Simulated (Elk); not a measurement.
**ErSe: computed DOS**

```yaml
crystal:
  lattice:
    - [0.00000, 2.83742, 2.83742]
    - [2.83742, 0.00000, 2.83742]
    - [2.83742, 2.83742, 0.00000]
  atoms:
    - { symbol: Er, position: [0.00000, 0.00000, 0.00000] }
    - { symbol: Se, position: [0.50000, 0.50000, 0.50000] }
```

The cell is the one relaxed in the Materials Project (mp-2491), not relaxed further here; entries there can be hypothetical.

Semilocal functionals without a Hubbard term describe localised f shells poorly; where the shell is localised, the real material differs.

Runs of this kind can end on a higher state of the open shell or of the magnetic order, so this needn't be the ground state of the method.

No spin–orbit coupling, which matters for the heavy atoms here.

All numbers below come from Elk 11.2.3 with local patches, DFT, PBE, all-electron APW+lo, Dirac cores, scalar-relativistic bands.

The runs use a Γ-centred 10×10×10 k mesh, Fermi–Dirac smearing of 0.0544 eV, R·Kmax = 8 on the mean sphere radius, lmax = 10, spin-polarised from start moments Er1 up, ending with a cell moment of 2.24 μB; no run of a second program bears this one out, and levels, gaps and moments can depend on Elk's basis and start.

States per eV and cell, averaged over 0.6 eV, from -5.5 to 3.5 eV, with energies (bin centres) from the Fermi level; empty bins are left out. The partial columns, the largest 3 alone, are parts inside the muffin-tin spheres by angular momentum, or the part between the spheres (interstitial), summed over atoms of an element and both spins.

| E (eV) | spin-up | spin-down | Er f | interstitial | Se p |
| --- | --- | --- | --- | --- | --- |
| -5.3 | 0.81 | 0.80 | 0.01 | 0.76 | 0.63 |
| -4.8 | 0.53 | 0.51 | 0.01 | 0.46 | 0.44 |
| -4.2 | 2.05 | 1.89 | 0.09 | 1.53 | 1.84 |
| -3.6 | 1.13 | 1.20 | 0.16 | 0.84 | 1.12 |
| -3.0 | 0.68 | 0.24 | 0.61 | 0.12 | 0.17 |
| -2.4 | 2.65 | 0.01 | 2.59 | 0.04 | 0.01 |
| -1.9 | 6.97 | 0.00 | 6.72 | 0.15 | 0.06 |
| -1.3 | 1.91 | 0.03 | 1.84 | 0.05 | 0.02 |
| -0.7 | 0.07 | 4.65 | 4.39 | 0.21 | 0.01 |
| -0.1 | 0.16 | 5.08 | 4.74 | 0.31 | 0.03 |
| 0.5 | 0.28 | 2.63 | 2.45 | 0.25 | 0.04 |
| 1.0 | 0.45 | 0.48 | 0.17 | 0.39 | 0.05 |
| 1.6 | 0.59 | 0.60 | 0.10 | 0.55 | 0.07 |
| 2.2 | 0.61 | 0.65 | 0.06 | 0.59 | 0.06 |
| 2.8 | 0.83 | 0.69 | 0.04 | 0.64 | 0.07 |
| 3.3 | 1.37 | 1.25 | 0.04 | 1.05 | 0.12 |

(1) Which of the resolved shells contributes most within 0.3 eV of the Fermi level?

(2) Where is the centre of the filled Er f states between -15 eV and the top of the filled states?

Results:

(1) Er f, with 90 % of all states there; Er d follows with 2 %.

(2) -1.43 eV from the Fermi level.

Timing: the Elk run behind this (2 atoms in its input) took 6.7 min (wall time) on one thread (processor not recorded). The command was `OMP_NUM_THREADS=1 elk`.
